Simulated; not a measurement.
BaCO3 (R3m) from a database of computed structures was relaxed with 4 functionals, cell and atoms free, the symmetry of the start kept (meshes: PBE 6×6×6, r2SCAN 6×6×6, PBEsol 6×6×6, LDA 6×6×6). Spin-unpolarised throughout; all numbers are computed.

The PBE result:
```cif
data_structure
_symmetry_space_group_name_H-M 'R3m:H'
_symmetry_Int_Tables_number 160
_cell_length_a 5.3688
_cell_length_b 5.3688
_cell_length_c 9.3997
_cell_angle_alpha 90.000
_cell_angle_beta 90.000
_cell_angle_gamma 120.000
_cell_volume 234.63
loop_
_atom_site_label
_atom_site_type_symbol
_atom_site_symmetry_multiplicity
_atom_site_Wyckoff_symbol
_atom_site_fract_x
_atom_site_fract_y
_atom_site_fract_z
_atom_site_occupancy
Ba1 Ba 3 a 0.33333 0.66667 0.68754 1
C1 C 3 a 0.33333 0.66667 0.13544 1
O1 O 9 b 0.05432 0.52716 0.13278 1
```

It is trigonal, R3m (No. 160); a = 5.369 Å, c = 9.400 Å in the conventional setting, 15.64 Å³ an atom. Around Ba lie 9 O at 2.75–2.89 Å; around C lie 3 O at 1.30 Å; around O lie 1 C at 1.30 Å and 3 Ba at 2.75–2.89 Å.

**Question.** Order the functionals by the relaxed volume, smallest first.
A. r2SCAN
B. LDA
C. PBE
D. PBEsol

**Answer.** B (13.84 Å³/atom), D (14.72 Å³/atom), A (14.98 Å³/atom), C (15.64 Å³/atom).

**Question.** How does the cell change with LDA?

**Answer.** a = 5.271 Å, c = 8.625 Å; the volume differs by -11.5 % from PBE's. Ba has 9 O at 2.67–2.79 Å; C has 3 O at 1.28 Å; O has 1 C at 1.28 Å and 3 Ba at 2.67–2.79 Å.

**Question.** How does the cell change with r2SCAN?

**Answer.** a = 5.355 Å, c = 9.051 Å; the volume differs by -4.2 % from PBE's. Ba is surrounded by 9 O at 2.74–2.85 Å; C is surrounded by 3 O at 1.29 Å; O is surrounded by 1 C at 1.29 Å and 3 Ba at 2.74–2.85 Å.

**Question.** Held at the r2SCAN cell, what mean stress do LDA and PBE find, and does its sign point to their own minimum?

**Answer.** Yes. LDA -4.27 GPa, and its relaxed volume is -7.7 % from r2SCAN's; PBE +2.87 GPa, and its relaxed volume is +4.4 % from r2SCAN's. Compression counts positive, so a positive stress asks for a larger cell.

Wall times with 5 atoms in the input: LDA single point, 2.2 s; PBE band structure, 3.3 s; PBEsol relaxation, 16 s; PBE relaxation, 23 s; LDA relaxation, 25 s; r2SCAN relaxation, 26 s. They ran on 4 threads of Arm Neoverse V1. Launch command: `dft run input.yaml --threads 4 --pin off --max-ram 5529MiB --backend cpu --events-out ev --progress --plain --runs-dir out`. This isn't a like-for-like benchmark. The hosts were shared, and the program was a development build.
